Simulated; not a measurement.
**YSi2Ir2 on a mismatched substrate**

The calculation used DFT PBEsol, scalar-relativistic, plane waves, PAW. Settings: 420 eV cutoff, 10×10×4 k-mesh, Gaussian smearing of 0.10 eV, no spin polarisation.

Starting point, cell and atoms relaxed:

```yaml
crystal:
  lattice:
    - [4.03732, 0.00000, 0.00000]
    - [0.00000, 4.03732, 0.00000]
    - [0.00000, 0.00000, 9.90900]
  atoms:
    - { symbol: Y, position: [0.00000, 0.00000, 0.00000] }
    - { symbol: Y, position: [0.50000, 0.50000, 0.50000] }
    - { symbol: Si, position: [0.00000, 0.00000, 0.37874] }
    - { symbol: Si, position: [0.50000, 0.50000, 0.12126] }
    - { symbol: Si, position: [0.50000, 0.50000, 0.87874] }
    - { symbol: Si, position: [0.00000, 0.00000, 0.62126] }
    - { symbol: Ir, position: [0.00000, 0.50000, 0.25000] }
    - { symbol: Ir, position: [0.50000, 0.00000, 0.25000] }
    - { symbol: Ir, position: [0.50000, 0.00000, 0.75000] }
    - { symbol: Ir, position: [0.00000, 0.50000, 0.75000] }
```

The a-b plane is strained alike in both directions, as on a substrate, while c and the atoms relax within the symmetry that the strain leaves. Stress is positive in compression; energies are free energies at the smearing used, per atom. In a metal the modulus and the response of c depend on the k mesh and the smearing, and in simple metals such as Al they can be off by tens of per cent.

Spin–orbit coupling is left out, which can shift energies with elements as heavy as these.

```tsv
strain (%)	c (Å)	σ in plane (GPa)	ΔE (meV/atom)
-6.0	10.3777	29.44	169.77
-4.0	10.1961	18.94	73.37
-2.0	10.0423	8.98	17.99
+0.0	9.9090	0.10	0.00
+2.0	9.7766	-7.47	15.10
+4.0	9.6534	-13.67	58.87
+6.0	9.5099	-17.60	123.60
```

Problem. Get the biaxial modulus twice, from the stresses and from the energies of the innermost pair.

Solution. From stress: M = −Δσ/Δε = (8.98 − (-7.47)) / 0.040 = 411 GPa. Two in-plane directions each store σε/2, so the energy density is Mε²: M = (mean ΔE)/(V ε²) = 16.54 meV / (16.152 Å³ × 0.020²) × 0.16022 GPa Å³/meV = 410 GPa. The two agree.

Problem. How well does Mε², with M from the stresses, predict the outermost points?

Solution. 149.3 meV predicted against 169.8 computed at -6.0 %; 149.3 meV predicted against 123.6 computed at +6.0 %. Compression costs more than stretching, the usual sign of bonds that stiffen as they shorten.

Problem. How does c respond, and up to what thickness can a film with 1 % or 2 % misfit stay coherent on a thick substrate?

Solution. c answers with ε_c = −0.67 ε. In an isotropic solid that ratio is 2ν/(1 − ν), so ν = r/(2 + r) = 0.25. A film of thickness h stores Mε²h per area, 41.1 mJ/m² per nm at 1 %. The Matthews–Blakeslee balance for pure edge misfit dislocations, h = b/(8πf(1 + ν)) × (ln(h/b) + 1), with b taken as the in-plane vector a = 4.04 Å, solved by iteration, gives 4.3 nm at f = 1 % and 1.5 nm at 2 %. This is an isotropic estimate in which the moduli cancel; the real Burgers vector, glide system, anisotropy and slow kinetics can shift it by a factor of a few, mostly upward.

Wall time of the runs with 10 atoms in the input, where recorded: PBEsol single point, 38 s; PBEsol cell relaxation (6 runs), 3 to 4.4 min each. They ran on one thread of Arm Neoverse V2. Launch command: `dft run input.yaml --threads 1 --pin off --max-ram 2560MiB --backend cpu --events-out ev --progress --plain --runs-dir out`. The times give a sense of scale, and aren't a controlled comparison. The hosts were shared with other jobs. The program was a development build.
